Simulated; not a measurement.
How the vibrations of ScAl change with volume

The calculation used an electronic-structure code, DFT PBEsol, scalar-relativistic, plane waves, PAW. Plane waves to 420 eV; Γ-centred k mesh 12×12×12; Fermi-Dirac smearing of 0.15 eV. No spin polarisation. Phonons by linear response, acoustic sum rule imposed.

The cell, relaxed at this level:
```xyz
2
Lattice="3.3479 0.0000 0.0000 0.0000 3.3479 0.0000 0.0000 0.0000 3.3479" Properties=species:S:1:pos:R:3 pbc="T T T"
Sc    1.6739    1.6739    1.6739
Al    0.0000    0.0000    0.0000
```

In a metal, frequencies depend on the k mesh and the smearing, soft modes most.

Cells at 0.98 and 1.02 times the equilibrium volume were relaxed in shape and atoms as far as symmetry leaves them free; γ = −d ln ν / d ln V, modes matched by rank.

Question: Give the optical frequencies at Γ (cm⁻¹) at the three volumes and the mode Grüneisen parameters.

Answer:
```csv
0.98 V,V,1.02 V,γ,degeneracy
299,289,280,1.60,3
```

Question: What pressures hold the two strained cells, and what bulk modulus follows?

Answer: 1.69 GPa at 0.98 V and -1.52 GPa at 1.02 V, so B = −dP/d ln V ≈ 80 GPa.

Time and hardware: 6 of the runs behind this took 2.3 to 23 s of wall time each (median 16 s), on one thread of various Arm Neoverse and Intel Xeon processors. The hosts were shared, and the program was a development build.
